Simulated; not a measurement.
GdP:

```
CELL_PARAMETERS angstrom
0.00000 2.86994 2.86994
2.86994 0.00000 2.86994
2.86994 2.86994 0.00000
ATOMIC_POSITIONS crystal
Gd 0.00000 0.00000 0.00000
P 0.50000 0.50000 0.50000
```

The cell comes from a database or a generator and needn't be the stable form of this composition.

Base run:

* Program: an electronic-structure code
* Functional: PBEsol
* Potentials or basis: built-in PAW
* Cutoff: 420 eV
* Density cutoff: 1680 eV
* k mesh: 8 × 8 × 8
* Occupations: fermi-dirac, width 0.05 eV
* Spin: collinear spin, ferromagnetic start
* Starting moments: [7.0, 0.0] μB
* Hubbard terms: Gd f U = 8 eV

Its results: band gap on the k mesh none (metal or under the smearing width); pressure -3.1 GPa; net moment 7.00 μB per cell; site moments Gd +7.01; P -0.10 μB.

Question: The run is repeated on the same cell with these changes: hubbard terms from Gd f U = 8 eV to Gd f U = 1 eV. What comes out?

Answer: Band gap on the k mesh none (metal or under the smearing width); pressure -3.5 GPa; net moment 6.98 μB per cell; site moments Gd +6.96; P -0.08 μB.

Caveats: the magnetic or orbital state may not be the lowest; spin-orbit coupling is left out, which moves the levels of the heavy elements; a cell with one magnetic atom can't hold antiferromagnetic order, which such compounds often take; the PAW data sets come from PBE, with cores solved anew for the run's functional, which leaves a small shift of forces and pressure.

Not every run made on this cell is shown here.

Run times: of two timed runs behind this (inputs of 2 atoms), the shorter needed 7.5 s of wall time and the longer 8.5 s, on 2 threads of AMD EPYC 7R43 (Zen 3). Launch command: `dft run input.yaml --threads 2 --pin off --max-ram 5632MiB --backend cpu --events-out ev --progress --plain --runs-dir out`. The hosts were shared with other jobs. The program was a development build.
